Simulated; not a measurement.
LaMg3:

```
La Mg
1.0
     0.00000    3.74650    3.74650
     3.74650    0.00000    3.74650
     3.74650    3.74650    0.00000
La Mg
1 3
Direct
  0.00000 0.00000 0.00000
  0.75000 0.75000 0.75000
  0.25000 0.25000 0.25000
  0.50000 0.50000 0.50000
```

- Program: an electronic-structure code
- Task: single point
- Functional: PBE
- Potentials or basis: built-in PAW
- Cutoff: 420 eV (not typed: the program's choice for these potentials)
- k mesh: 6 × 6 × 6
- Occupations: fermi-dirac, width 0.05 eV
- Spin: no spin polarisation

On this cell: pressure 0.2 GPa; largest force zero by symmetry; band gap on the k mesh none (metal or under the smearing width).

The same run follows on a disturbed copy (atoms moved at random, drawn with an rms of 0.05 Å):

```xyz
4
Lattice="0.0000 3.7465 3.7465 3.7465 0.0000 3.7465 3.7465 3.7465 0.0000" Properties=species:S:1:pos:R:3 pbc="T T T"
La    0.0226   -0.0520   -0.0114
Mg    5.6082    5.5973    5.6397
Mg    1.8789    1.9036    1.9029
Mg    3.7948    3.8169    3.6822
```

Question: What does the disturbed cell give?

Answer: The energy (extrapolated to zero smearing) moves by +8.8 meV/atom; pressure 0.3 GPa; largest force 0.429 eV/Å; band gap on the k mesh none (metal or under the smearing width).

Forces in eV/Å, atoms in the order of the input:
```
La  -0.119  0.387  0.141
Mg   0.115 -0.006 -0.134
Mg   0.103 -0.167 -0.191
Mg  -0.099 -0.214  0.184
```

Stress tensor (GPa, compression positive):
```
 0.29 -0.04 -0.28
-0.04  0.35 -0.09
-0.28 -0.09  0.27
```

Of two timed runs behind this (PBE single point; inputs of 4 atoms), the shorter needed 3.3 s of wall time and the longer 20 s, on one thread of Intel Xeon at 2.3 GHz. Launch command: `dft run input.yaml --threads 1 --pin off --max-ram 3584MiB --backend cpu --events-out ev --progress --plain --runs-dir out`. The hosts were shared, so the times are rough. The program was a development build.
